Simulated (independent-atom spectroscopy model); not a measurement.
## Electron backscattering and penetration of FeCN₂

Material: FeCN₂, density 3.66 g/cm³ (from a cell in the Crystallography Open Database). Simulated by single-scattering Monte Carlo in a thick homogeneous target (6000 tracks per energy, so values carry statistical noise): Dirac partial-wave elastic cross sections of free atoms and continuous slowing down by the Joy-Luo formula, without straggling or secondary electrons. Tracks are followed down to 3 % of the beam energy or 100 eV, whichever is larger.

Input settings:

```yaml
task: "sem"
elements: ["Fe", "C", "N"]
counts: [1, 1, 2]
density: 3.66   # g/cm^3
beam_energy: [2, 30, 50]   # keV
tilt: 0   # deg
```

Beam tilt 0° from the normal.

| beam (keV) | backscatter coefficient | mean exit energy / beam energy | depth holding 99 % of tracks (nm) | median deposition depth (nm) | radius holding 90 % of exits (nm) |
| --- | --- | --- | --- | --- | --- |
| 2 | 0.20 | 0.64 | 55 | 19 | 29 |
| 30 | 0.18 | 0.63 | 4800 | 1700 | 3000 |
| 50 | 0.18 | 0.61 | 11000 | 4100 | 7100 |

Run: 2.3 s of CPU time on 1 thread of Intel(R) Xeon(R) Processor @ 2.60GHz (shared host), peak memory 0.87 GiB.
